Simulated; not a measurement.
Density of states of KMnF3 (Pm-3m, a = 4.181 Å, b = 4.181 Å, c = 4.181 Å, α = 90.00°, β = 90.00°, γ = 90.00°), in states per eV and primitive cell, averaged over bins of 0.4 eV. All numbers below come from DFT PBEsol, scalar-relativistic, plane waves, PAW.

Cutoff 420 eV; k points 6×6×6 on the computed 5-atom cell (Γ-centred); Gaussian smearing, width 0.02 eV; collinear spin from starting moments 0 4.56 0 0 0 μB.

The cell is relaxed at this level. The states (both spins) are summed by tetrahedra on a 9×9×9 mesh at the self-consistent density. Energies are bin centres; the table starts no lower than −8 eV and ends at 6 eV, or lower where the solved bands end.

The gap is 1.05 eV at this level, with the zero inside it.

```tsv
E − E_F (eV)	total	F 2p down	F 2p up	Mn 3d up	Mn 3d down	K 4s down	K 4s up	Mn 4s up	Mn 4s down
-7.85	4.52	1.07	2.66	0.59	0.04	0.00	0.00	0.01	0.08
-7.45	4.68	1.27	2.95	0.28	0.03	0.00	0.04	0.00	0.01
-7.05	7.76	5.15	1.75	0.25	0.40	0.05	0.03	0.00	0.00
-6.65	5.07	2.20	2.36	0.27	0.10	0.04	0.02	0.00	0.00
-6.25	7.15	3.21	3.60	0.12	0.08	0.02	0.02	0.00	0.00
-5.85	10.10	5.67	4.24	0.05	0.04	0.01	0.01	0.00	0.00
-5.45	2.33	1.65	0.67	0.00	0.00	0.00	0.00	0.00	0.00
-5.05	0.00	0.00	0.00	0.00	0.00	0.00	0.00	0.00	0.00
-4.65	0.00	0.00	0.00	0.00	0.00	0.00	0.00	0.00	0.00
-4.25	0.00	0.00	0.00	0.00	0.00	0.00	0.00	0.00	0.00
-3.85	0.00	0.00	0.00	0.00	0.00	0.00	0.00	0.00	0.00
-3.45	0.22	0.00	0.00	0.21	0.00	0.00	0.00	0.00	0.00
-3.05	2.50	0.00	0.19	2.30	0.00	0.00	0.00	0.00	0.00
-2.65	5.13	0.00	0.63	4.45	0.00	0.00	0.01	0.00	0.00
-2.25	1.37	0.00	0.11	1.20	0.00	0.00	0.00	0.01	0.00
-1.85	0.86	0.00	0.13	0.70	0.00	0.00	0.00	0.01	0.00
-1.45	0.95	0.00	0.19	0.72	0.00	0.00	0.00	0.01	0.00
-1.05	0.87	0.00	0.22	0.63	0.00	0.00	0.00	0.01	0.00
-0.65	0.60	0.00	0.18	0.41	0.00	0.00	0.00	0.00	0.00
-0.25	0.00	0.00	0.00	0.00	0.00	0.00	0.00	0.00	0.00
0.15	0.00	0.00	0.00	0.00	0.00	0.00	0.00	0.00	0.00
0.55	0.01	0.00	0.00	0.00	0.00	0.00	0.00	0.00	0.00
0.95	1.32	0.02	0.00	0.00	1.22	0.00	0.03	0.01	0.00
1.35	4.76	0.20	0.01	0.00	4.36	0.03	0.05	0.03	0.01
1.75	2.72	0.12	0.01	0.00	2.31	0.07	0.06	0.04	0.03
2.15	1.88	0.07	0.02	0.00	1.40	0.07	0.08	0.05	0.08
2.55	1.48	0.10	0.02	0.00	0.95	0.08	0.10	0.07	0.07
2.95	1.42	0.13	0.03	0.00	0.80	0.11	0.12	0.10	0.04
3.35	1.16	0.09	0.05	0.00	0.39	0.15	0.16	0.18	0.04
3.75	0.88	0.04	0.05	0.00	0.02	0.24	0.13	0.21	0.05
4.15	1.17	0.04	0.06	0.00	0.02	0.25	0.14	0.28	0.08
4.55	1.69	0.04	0.04	0.00	0.02	0.20	0.21	0.14	0.15
4.95	3.84	0.08	0.05	0.00	0.05	0.17	0.37	0.17	0.36
5.35	3.51	0.05	0.02	0.00	0.02	0.21	0.05	0.01	0.15
5.75	1.64	0.01	0.01	0.00	0.01	0.00	0.00	0.00	0.00
```

The columns after the total are the main Löwdin projections on the occupied valence shells of the potentials; 4 others are left out. The rest of the total lies in those, in shells that are empty in the free atom, which aren't projected, and between the atoms.

The cell holds one magnetic atom, so it can only be ferromagnetic; an antiferromagnetic order may lie lower.

Only this magnetic start was tried.

Symmetry holds off the tilts and polar distortions that many cubic perovskites undergo.

Cost: 1 run of about 0.78 core-minutes, on Arm Neoverse V1 (shared hosts).